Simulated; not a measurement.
## ZrS: energy along a strain

ZrS, P4/nmm, a = 3.550 Å, c = 6.310 Å (as given, not relaxed at this level: -12.9 GPa, forces to 0.35 eV/Å). The structure is a COD entry; whether it is the stable form wasn't checked. The program: LDA, PAW, 420 eV, Γ-centred 14×14×8 mesh on 4 atoms, Gaussian smearing 0.15 eV; no spin polarisation. Cell vectors (Å): 3.550 0.000 0.000; 0.000 3.550 0.000; 0.000 0.000 6.310. The cell is strained by x per cent times the pattern (1 1 0 0 0 0) in the order xx yy zz yz xz xy (engineering shears), with fractional coordinates held. y is the free energy over the start, V0 = 19.880 Å³/atom.

| x (%) | y (meV/atom) |
| --- | --- |
| -6.00 | ? |
| -4.50 | -47.14 |
| -3.00 | -53.07 |
| 0.00 | 0.00 |
| 1.50 | 52.86 |
| 4.50 | 198.38 |
| 6.00 | 286.75 |

Q: Fit y = c1 x + c2 x² + c3 x³ to the other rows, get the stiffness along the pattern, and predict the missing energy.

A: Least squares on the rows shown. y = 29.898 x + 3.7368 x² − 0.12649 x³. The clamped-ion stiffness p·C·p = 2 × 37.37 eV × 160.2 / 19.880 Å³ = 602 GPa (second derivative at the start, which stands under stress). At x = -6.00 the fit asked for gives -17.54 meV/atom. The run gave -14.86 meV/atom, so the fit is 2.68 meV/atom too low, 0.79 % of the span of the series, against an rms of 0.26 meV/atom on the fitted rows. The row lies outside the fitted range. With a term in x⁴ added, a fit to the same known rows predicts -14.99 meV/atom, so most of the miss is curvature that the known rows already hold.

The positive linear term and the minimum on the compressive side show that the starting cell is stretched in the plane: at this level ZrS gains energy by contracting its basal plane. LDA overbinding acts in this direction, but the tension looks large for that alone, so the reported cell or its internal coordinates probably contribute. The negative cubic term is ordinary anharmonicity: compression steepens the short-range repulsion between ion cores and filled shells, while stretching weakens Zr–S p–d bonding and the Zr–Zr d bonding expected for formally divalent Zr. The better prediction with a quartic term suggests that the cubic form is too short for this strain range, rather than that the electronic structure changes abruptly at the compressed end. The symmetry leaves the heights of Zr and S along c free, and these couple to equal in-plane strain; letting them respond would generally lower the stiffness about a relaxed structure. This single strain path fixes only a combination of C11 and C12, not either constant separately, and says nothing about shear stability.

Run times: 7 of the runs behind this (LDA single point; inputs of 4 atoms) needed 4 to 5.2 s of wall time each (median 4.5 s), on one thread (processor not recorded). The program was a development build.
